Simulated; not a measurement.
Crystal: MgSe.

```
CELL_PARAMETERS angstrom
0.00000 2.72550 2.72550
2.72550 0.00000 2.72550
2.72550 2.72550 0.00000
ATOMIC_POSITIONS crystal
Se 0.50000 0.50000 0.50000
Mg 0.00000 0.00000 0.00000
```

Program: an electronic-structure code. Alike in all runs: cell as given.

Task: Order these runs on this cell by their band gap on the k mesh, lowest first.
A. level PBE; potentials or basis all-electron LAPW, scalar-relativistic; spin off; k mesh 5 × 5 × 5; cutoff (eV) 174; smearing fermi-dirac 0.02 eV; basis error allowed 0.002 eV/atom
B. level PBE; potentials or basis all-electron LAPW, scalar-relativistic; spin off; k mesh 8 × 8 × 8; cutoff (eV) 192; smearing fermi-dirac 0.05 eV; basis error allowed 0.001 eV/atom
C. level r2SCAN+D3(BJ)+ATM; potentials or basis all-electron LAPW, inner shells corrected to Dirac's equation; spin collinear, ferromagnetic start; k mesh 8 × 8 × 8; cutoff (eV) 174; smearing gaussian 0.1 eV; basis error allowed 0.002 eV/atom

Result: B (1.82 eV), A (2.22 eV), C (2.50 eV).

Caveats: the starting moments weren't kept (some runs); an odd mesh through Γ misses points on the zone boundary, where band edges often lie (some runs).

A k mesh can miss the band edges, odd and even meshes differently.

Run times: 3 timed runs behind this (inputs of 2 atoms) needed 1.7 to 18 s of wall time each, on one thread of Intel Xeon 6975P-C (Granite Rapids) or Intel Xeon Platinum 8259CL (Skylake/Cascade Lake). The hosts were shared with other jobs. The program was a development build.
